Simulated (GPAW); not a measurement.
## Cu2O (Cuprite) in GPAW: the effect of functional

Crystal: Cu2O (Cuprite).

```xyz
6
Lattice="4.2600 0.0000 0.0000 0.0000 4.2600 0.0000 0.0000 0.0000 4.2600" Properties=species:S:1:pos:R:3 pbc="T T T"
Cu    3.1950    1.0650    3.1950
Cu    3.1950    3.1950    1.0650
Cu    1.0650    3.1950    3.1950
Cu    1.0650    1.0650    1.0650
O     2.1300    2.1300    2.1300
O     0.0000    0.0000    0.0000
```

Alike in all runs:

| Quantity | Value |
| --- | --- |
| Program | GPAW 26.7.0 |
| Task | dielectric tensor |
| Cutoff | 650 eV |
| Basis | pw |
| k mesh | 5 × 5 × 5 |
| Occupations | fermi-dirac, width 0.001 eV |
| Spin | no spin polarisation |

```csv
functional,potentials or basis,gap on the mesh (eV),dielectric constant (mean)
AM05,PAW data sets generated in the run's folder for this functional,0.52,8.96
LDA,the program's PAW data sets (release 1.2.1) made for this functional,?,?
PBEsol,PAW data sets generated in the run's folder for this functional,0.51,9.14
```

**Question.** What does the run with functional LDA give?

**Answer.** gap on the mesh 0.54 eV; dielectric constant 8.85 mean.

Caveats: the gap is small at this level, which inflates the dielectric constant; the long-wavelength limit can be off by several per cent where d states take part; an odd mesh through Γ misses points on the zone boundary, where band edges often lie.

Run times: 3 timed runs behind this (inputs of 6 atoms) needed 4.8 to 5.4 min of wall time each, on one thread of Arm Neoverse V2. The hosts were shared with other jobs.
